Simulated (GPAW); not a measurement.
Crystal: CrSBr.

```
CELL_PARAMETERS angstrom
3.54046 0.00000 0.00000
0.00000 4.75547 0.00000
0.00000 0.00000 8.39404
ATOMIC_POSITIONS crystal
Br 0.50000 0.50000 0.33404
Br 0.00000 0.00000 0.66596
Cr 0.00000 0.50000 0.12126
Cr 0.50000 0.00000 0.87874
S 0.00000 0.00000 0.07050
S 0.50000 0.50000 0.92950
```

The cell is a database's computed one.

Base run:

* Program: GPAW 26.7.0
* Functional: LDA
* Potentials or basis: the program's PAW data sets (release 1.2.1) made for this functional
* Cutoff: 600 eV
* Basis: pw
* k mesh: 5 × 4 × 2
* Occupations: fermi-dirac, width 0.05 eV
* Spin: collinear spin, ferromagnetic start
* Starting moments: [0.0, 0.0, 3.0, 3.0, 0.0, 0.0] μB

Its results: band gap on the k mesh 0.08 eV, direct; pressure -5.3 GPa; net moment 6.00 μB per cell; site moments Br +0.01; Cr +2.75; S -0.09 μB; largest force 0.492 eV/Å.

Question: The run is repeated on the same cell with these changes: functional from LDA to r2SCAN; potentials or basis from the program's PAW data sets (release 1.2.1) made for this functional to GPAW PAW data sets (gpaw-data 1.2.1). What comes out?

Answer: Band gap on the k mesh 0.96 eV, direct; pressure 0.1 GPa; net moment 6.00 μB per cell; site moments Br -0.00; Cr +2.85; S -0.11 μB; largest force 0.028 eV/Å.

Caveats: only a ferromagnetic start was run, and an antiferromagnetic order may lie lower in energy; the PAW data sets were made with another functional, which shifts forces and pressure a little (some runs).

Not every run made on this cell is shown here.

Wall times with 6 atoms in the input: r2SCAN band structure, 8.3 min on 4 MPI ranks of Arm Neoverse V2; LDA band structure, 15 min on one thread of Arm Neoverse V1. Each time covers all that its run computed. The hosts were shared with other jobs.
